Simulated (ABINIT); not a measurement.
The system is MnBr2.

```
Br Mn
1.0
     3.82000    0.00000    0.00000
    -1.91000    3.30822    0.00000
     0.00000    0.00000    6.19000
Br Mn
2 1
Direct
  0.66667 0.33333 0.75000
  0.33333 0.66667 0.25000
  0.00000 0.00000 0.00000
```

```yaml
Program: ABINIT 10.8.3 (patched build)
Task: relaxation of cell and atoms
Functional: LDA
Potentials_or_basis: JTH PAW LDA v2.0
Cutoff: 707 eV
k_mesh: 5 × 5 × 3
Occupations: fermi-dirac, width 0.05 eV
Spin: collinear spin, ferromagnetic start
Starting_moments: "[0.0, 0.0, 4.0] μB"
```

At the start: pressure -3.4 GPa; volume 26.08 Å³/atom.

Task: Where does the relaxation end?

Result: Over 4 steps the energy falls by 22.7 meV/atom and the volume is 24.57 Å³/atom (-5.8 %); space group P-3m1 (No. 164, to 0.05 Å); moment 5.00 μB per cell.

Step by step:
| step | energy change (eV) | largest force (eV/Å) | pressure (GPa) | volume (Å³) |
| --- | --- | --- | --- | --- |
| 1 | 0.0000 | 0.5330 | -3.41 | 78.23 |
| 2 | -0.0214 | 0.4469 | -2.89 | 77.41 |
| 3 | -0.0675 | 0.0556 | 0.34 | 73.31 |
| 4 | -0.0681 | 0.0023 | -0.03 | 73.71 |

Final structure:
```cif
data_structure
_symmetry_space_group_name_H-M 'P 1'
_symmetry_Int_Tables_number 1
_cell_length_a 3.7465
_cell_length_b 3.7465
_cell_length_c 6.0634
_cell_angle_alpha 90.000
_cell_angle_beta 90.000
_cell_angle_gamma 120.000
_cell_volume 73.71
loop_
_atom_site_label
_atom_site_type_symbol
_atom_site_fract_x
_atom_site_fract_y
_atom_site_fract_z
_atom_site_occupancy
Br1 Br 0.66667 0.33333 0.75482 1
Br2 Br 0.33333 0.66667 0.24518 1
Mn1 Mn 0.00000 0.00000 0.00000 1
```

Cost: the LDA cell relaxation behind this (3 atoms in its input) took 81 s of wall time on 4 MPI ranks of Arm Neoverse V2. The command was `mpirun --bind-to none -np 4 abinit run.abi > log 2>&1`. The host was shared with other jobs.
